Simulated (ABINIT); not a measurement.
Runs of ABINIT 10.8.3 (patched build) on ScGa3. It takes space group Pm-3m (No. 221, cubic). Conventional cell: a = 4.095 Å, b = 4.095 Å, c = 4.095 Å, α = 90.00°, β = 90.00°, γ = 90.00°. Around Ga (site symmetry 4/mmm) lie 8 Ga at 2.90 Å and 4 Sc at 2.90 Å. Sc (site symmetry m-3m) is surrounded by 12 Ga at 2.90 Å. 

```csv
task,level,potentials or basis,k mesh,mesh quality,gap on the mesh (eV),pressure (GPa)
single point,PBEsol,JTH PAW PBE v2.0,3 × 3 × 3,coarse,none,-3.7
single point,LDA,JTH PAW LDA v2.0,6 × 6 × 6,not flagged,none,(b)
band structure,PW91,JTH PAW PBE v2.0,7 × 7 × 7,not flagged,none,1.2
band structure,rPW86PBE,JTH PAW PBE v2.0,7 × 7 × 7,not flagged,none,(a)
single point,PBE,JTH PAW PBE v2.0,4 × 4 × 4,coarse,none,2.4
```

Alike in all rows: no spin polarisation; cell as given; cutoff (eV) 463; smearing fermi-dirac 0.05 eV.

Question: Fill in the values left out.

Answer: (a) 5.3; (b) -5.7.

Caveats: some runs use coarse meshes; the PAW data sets were made with another functional, which shifts forces and pressure a little (some runs).

A k mesh can miss the band edges, and the runs leave out spin-orbit coupling on Ga.

A gap of «none» marks a metal or a gap under the smearing width.

Wall-clock times with 4 atoms in the input: PBEsol single point, 17 s; PBE single point, 19 s; LDA single point, 31 s; rPW86PBE band structure, 92 s; PW91 band structure, 1.9 min. They ran on one thread of Arm Neoverse V2. Launch command: `abinit run.abi > log 2>&1`. Each time covers all that its run computed. The hosts were shared, so the times are rough.
